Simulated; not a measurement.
The system is TiGeSb.

```
CELL_PARAMETERS angstrom
3.70220 0.00000 0.00000
0.00000 3.70220 0.00000
0.00000 0.00000 8.21370
ATOMIC_POSITIONS crystal
Sb 0.00000 0.50000 0.38444
Sb 0.50000 0.00000 0.61556
Ge 0.50000 0.50000 0.00000
Ge 0.00000 0.00000 0.00000
Ti 0.00000 0.50000 0.75125
Ti 0.50000 0.00000 0.24875
```

Base run:

- Program: an electronic-structure code
- Functional: r2SCAN
- Potentials or basis: built-in PAW
- Cutoff: 500 eV (not typed: the program's choice for these potentials)
- k mesh: 7 × 7 × 4
- Occupations: fermi-dirac, width 0.05 eV
- Spin: no spin polarisation
- Hubbard terms: Ti d U = 4 eV

Its results: band gap on the k mesh none (metal or under the smearing width); pressure 3.3 GPa; largest force 0.225 eV/Å.

Task: The run is repeated on the same cell with these changes: hubbard terms from Ti d U = 4 eV to Ti d U = 5 eV. What comes out?

Result: Band gap on the k mesh none (metal or under the smearing width); pressure 4.3 GPa; largest force 0.315 eV/Å.

Caveats: spin-orbit coupling is left out, which moves the levels of the heavy elements; U without spin polarisation on a metal has little footing; the PAW data sets come from PBE, with cores solved anew for the run's functional, which leaves a small shift of forces and pressure; the U is typed as a test and isn't derived for this compound.

Of two timed runs behind this (r2SCAN+U band structure; inputs of 6 atoms), the shorter took 41 s of wall time and the longer 54 s, on 2 threads of Arm Neoverse V1. Launch command: `dft run input.yaml --threads 2 --pin off --max-ram 5632MiB --backend cpu --events-out ev --progress --plain --runs-dir out`. The hosts were shared, and the program was a development build.
